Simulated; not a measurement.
**CrAgS2 under changes of volume**

One of the cells (18.080 Å³/atom); the others are scaled copies at fixed shape and fractional positions:

```
Ag Cr S
1.0
     1.74870    1.00961    6.82700
    -1.74870    1.00961    6.82700
     0.00000   -2.01922    6.82700
Ag Cr S
1 1 2
Cartesian
  0.0000 0.0000 17.2860
  0.0000 0.0000 0.0000
  0.0000 0.0000 5.4459
  0.0000 0.0000 14.9245
```

```yaml
Program: an electronic-structure code
Functional: PBE
Potentials_or_basis: built-in PAW
Cutoff: "420 eV (not typed: the program's choice for these potentials)"
k_mesh: 9 × 9 × 9
Occupations: fermi-dirac, width 0.05 eV
Spin: collinear spin, ferromagnetic start
Starting_moments: "[0.0, 3.0, 0.0, 0.0] μB"
```

```csv
volume (Å³/atom),energy over the lowest point (meV/atom),pressure (GPa),gap on the mesh (eV),largest force (eV/Å)
16.995,28.93,7.6,0.50,0.505
17.357,?,?,?,?
17.718,5.19,3.1,0.67,0.490
18.080,0.53,1.1,0.75,0.542
18.441,0.00,-0.6,0.82,0.592
18.803,3.17,-2.2,0.82,0.638
19.164,9.66,-3.6,0.79,0.681
```

What does the run at 17.357 Å³/atom give?

Energy over the lowest point 14.47 meV/atom; pressure 5.2 GPa; gap on the mesh 0.59 eV; largest force 0.463 eV/Å.

Worked out: A Birch-Murnaghan fit of order 3 (a polynomial in V^(-2/3)) to the other rows has its minimum at 18.31 Å³/atom with B0 = V·E''(V) = 86 GPa and B' = 4.6 at fixed shape and positions, which overstates the stiffness. It gives 14.46 meV/atom at 17.357 Å³/atom, against the run's 14.47, and -dE/dV = 5.2 GPa, against 5.2. A parabola through the other rows of the gap, of slope 4.85 eV per unit of ln V there, gives 0.61 eV, against the run's 0.59.

Energies are extrapolated to zero smearing.

Caveats: odd divisions of the mesh miss points on the zone boundary, where band edges often lie, so the gap on the mesh can be too wide; a cell with one magnetic atom can't hold antiferromagnetic order, which such compounds often take.

A mesh can miss the band edges. Spin-orbit coupling on Ag is left out.

Time and hardware: 7 timed runs behind this (PBE single point; inputs of 4 atoms) took 37 to 76 s of wall time each (median 49 s), on one thread of Intel Xeon at 2.3 GHz. Launch command: `dft run input.yaml --threads 1 --pin off --max-ram 3584MiB --backend cpu --events-out ev --progress --plain --runs-dir out`. The hosts were shared, and the program was a development build.
